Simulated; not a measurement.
Property card for CoSn$_{3}$

All numbers below come from DFT PBE, scalar-relativistic, plane waves, PAW.

Cutoff 420 eV; k points 6×6×6 on the computed 16-atom cell (Γ-centred); Gaussian smearing, width 0.10 eV; no spin polarisation.

The structure is relaxed at this level of theory with its symmetry kept. Whether it is the stable form of this composition wasn't checked.

```
Co Sn
1.0
     8.53912   -3.14918    0.00000
     8.53912    3.14918    0.00000
     0.00000    0.00000    6.31678
Co Sn
4 12
Direct
  0.42062 0.42062 0.00000
  0.92062 0.92062 0.50000
  0.57938 0.57938 0.00000
  0.07938 0.07938 0.50000
  0.83668 0.16332 0.16305
  0.33668 0.66332 0.33695
  0.66332 0.33668 0.66305
  0.16332 0.83668 0.83695
  0.01881 0.65146 0.18311
  0.51881 0.15146 0.31689
  0.15146 0.51881 0.68311
  0.65146 0.01881 0.81689
  0.34854 0.98119 0.18311
  0.84854 0.48119 0.31689
  0.48119 0.84854 0.68311
  0.98119 0.34854 0.81689
```

Q: Formation energy from the elements' standard states (uncorrected)?

A: -0.040 eV/atom.

Q: Density of states at the Fermi level?

A: 5.83 states/eV per cell.

Q: Löwdin character within 0.5 eV of the Fermi level?

A: Co 3d 48 %, Sn 5p 37 %, Sn 5s 10 %.

Q: Bulk modulus?

A: 69 GPa.

Q: Its pressure derivative?

A: 6.7.

Spin polarisation was left out, and a magnetic state may lie lower.

A ferromagnetic start lost its moments in a first run, so spin was left out; other magnetic orders weren't tried.

Cost: 9 runs of about 2.5 core-hours in all, on Intel Xeon Processor @ 2.70GHz (shared hosts).